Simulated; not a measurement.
A series in volume per atom on InP

Periodic Kohn-Sham DFT of a crystal at fixed atoms; pressure and stress are positive in compression; the energy is the free energy less that of spherical unpolarised free atoms; site moments are those in the method's own spheres, positive along +z. The results are calculated, by an electronic-structure code.

Cell of the first row (space group Fm-3m, No. 225):
```
cell vectors (Å)
   0.0000     2.7967     2.7967
   2.7967     0.0000     2.7967
   2.7967     2.7967     0.0000
atoms (fractions of the cell vectors)
In  0.00000  0.00000  0.00000
P   0.50000  0.50000  0.50000
```

Settings of every row: method all-electron PAW; functional PBE; relativity scalar; k mesh 11x11x11; filling fermi-dirac; smearing width 0.03 eV; nucleus gaussian.

Atom start moment: 0 on all atoms.

| row | volume per atom (Å³) | pressure (GPa) |
| --- | --- | --- |
| 1 | 21.875 | -2.037 |
| 2 | 22.34 | -3.309 |
| 3 | 22.806 | -4.402 |
| 4 | 23.038 | ? |
| 5 | 23.504 | -5.802 |
| 6 | 23.737 | -6.213 |
| 7 | 24.202 | -6.955 |

Question: what pressure should row 4 give?

Worked fit of pressure. Take u = (V_r/V)^(2/3) − 1 with V_r = 23.155 Å³ an atom, which is twice the finite (Eulerian) strain; such expansions in the strain, on which the Birch-Murnaghan equation of state is built, carry the rest volume and the bulk modulus. The shown rows have u = 0.03864, 0.02418, 0.01018, -0.00992, -0.01641, -0.02905. Least squares give pressure = −5.1415 + 69.917 × u + 265.05 × u² GPa; a straight line predicts inner rows, each left out in turn, worse (root mean square 0.11 against 0.011 GPa). The rows lie off it by 0.007, -0.013, 0.000, 0.007, 0.004, -0.006 (root mean square 0.0073 GPa). The withheld row has u = 0.00338, so the fit gives −5.1415 + 69.917 × (0.00338) + 265.05 × (0.00338)² = -4.902 GPa.

The calculation gave -4.893 GPa. The fit lies 0.009 GPa (0.18 % of the column's range) below it; its largest miss of a shown row is 0.013 GPa.

Time and hardware: 7 timed runs behind this (inputs of 2 atoms) needed 6.3 to 12 s of wall time each (median 7.4 s), on one thread of AMD EPYC 7R43 (Zen 3). Launch command: `dft run input.yaml --threads 1 --pin off --max-ram 3072MiB --backend cpu --events-out ev --progress --plain --runs-dir out`. The hosts were shared with other jobs. The program was a development build.
